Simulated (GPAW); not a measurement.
ZrC: relaxation of cell and atoms with PBEsol

Crystal: ZrC.

```
CELL_PARAMETERS angstrom
0.00000 2.36500 2.36500
2.36500 0.00000 2.36500
2.36500 2.36500 0.00000
ATOMIC_POSITIONS crystal
Zr 0.50000 0.50000 0.50000
C 0.00000 0.00000 0.00000
```

| Item | Value |
| --- | --- |
| Program | GPAW 26.7.0 |
| Task | relaxation of cell and atoms |
| Functional | PBEsol |
| Potentials or basis | PAW data sets generated in the run's folder for this functional |
| Cutoff | 800 eV |
| Basis | pw |
| k mesh | 10 × 10 × 10 |
| Occupations | fermi-dirac, width 0.05 eV |
| Spin | no spin polarisation |
| Target pressure | 30 GPa |
| Maxiter | 150 |
| Optimizer | BFGS |
| Fmax | 0.02 eV/Å |
| Max steps | 60 |
| Target pressure | 30 GPa |
| Convergence | density=1e-05 forces=0.0001 |

| Quantity | Value |
| --- | --- |
| Relaxed volume | 11.44 Å³/atom |
| Relaxed cell | a = 3.186 Å, b = 3.186 Å, c = 3.186 Å, α = 60.00°, β = 60.00°, γ = 60.00° |
| Space group after relaxing (to 0.05 Å) | Fm-3m (No. 225) |
| Energy change on relaxing (the enthalpy is what falls) | +91.0 meV/atom |
| Ionic steps | 4 |
| Pressure after relaxing | 29.8 GPa |
| Band gap on the k mesh | none (metal or under the smearing width) |

The path:
```
step  energy change (eV)  largest force (eV/Å)  pressure (GPa)  volume (Å³)
   1              0.0000                0.0000           -9.31        26.46
   2             -0.0179                0.0000            6.65        24.68
   3              0.2291                0.0000           33.50        22.63
   4              0.1819                0.0000           29.79        22.87
```

Final structure:
```cif
data_structure
_symmetry_space_group_name_H-M 'P 1'
_symmetry_Int_Tables_number 1
_cell_length_a 3.1862
_cell_length_b 3.1862
_cell_length_c 3.1862
_cell_angle_alpha 60.000
_cell_angle_beta 60.000
_cell_angle_gamma 60.000
_cell_volume 22.87
loop_
_atom_site_label
_atom_site_type_symbol
_atom_site_fract_x
_atom_site_fract_y
_atom_site_fract_z
_atom_site_occupancy
Zr1 Zr 0.50000 0.50000 0.50000 1
C1 C 0.00000 0.00000 0.00000 1
```

Levels at points of the mesh, in eV from the Fermi level:
```tsv
k point	band 6	band 7	band 8	band 9	band 10	band 11
(0.00, 0.00, 0.00)	0.95	0.95	0.95	1.04	1.04	1.04
(0.50, 0.50, 0.00)	-2.29	-1.81	0.20	0.20	5.13	6.59
(0.50, 0.50, 0.50)	-5.86	-3.41	-3.41	5.16	5.16	6.12
```

Run time: 99 s on 1 thread of Arm Neoverse V1, on a shared host, peak memory 0.24 GiB.

Caveat: the real-space grid changes only in steps as the cell moves.
